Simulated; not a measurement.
# Gap bowing between TiO₂ and HfO₂

Plane-wave DFT, r2SCAN+U, scalar-relativistic PAW potentials, cutoff 500 eV, no spin-orbit coupling; no spin polarisation. U_eff = 4.0 eV on Ti. Hf takes a share x of the Ti sites in ordered cells of 12 atoms, both ends in space group I4_1/amd (not the usual structure of HfO₂); cell and atoms relaxed, the order of lowest energy found at each x, Kohn–Sham gaps over the whole zone.

```tsv
x	space group	V (Å³/atom)	gap (eV)
0.000	I4_1/amd	11.606	3.100
0.250	C222	12.200	3.189
0.500	P2/c	12.790	3.662
0.750	C222	?	?
1.000	I4_1/amd	14.010	5.022
```

**Question.** Fit the bowing parameter and predict the missing row.

**Answer.** With E_g(x) = (1 − x)E_A + xE_B − b x(1 − x), the given alloys yield b = 2.09 eV at x = 0.250, 1.60 eV at x = 0.500; least squares gives b = 1.77 eV. At x = 0.750 the line stands at 4.542 eV and the fit at 4.210 eV; the run gave 3.822 eV. The miss is 388 meV: this row alone gives b = 3.84 eV, so one b doesn't serve. Row by row, b is largest next to the wide-gap end, as expected where even a small share of the narrow-gap member's atoms brings its own states to a band edge. Another order at x = 0.500 has a gap of 3.150 eV against 3.662 eV, so the order alone moves the gap by 0.51 eV. A linear mix of volumes gives 13.409 Å³/atom against 13.401 (-0.1 %).

Cost: about 32 core-minutes for the runs cited, on Oxide Virtual Turin-like Processor (Zen 5) (shared hosts).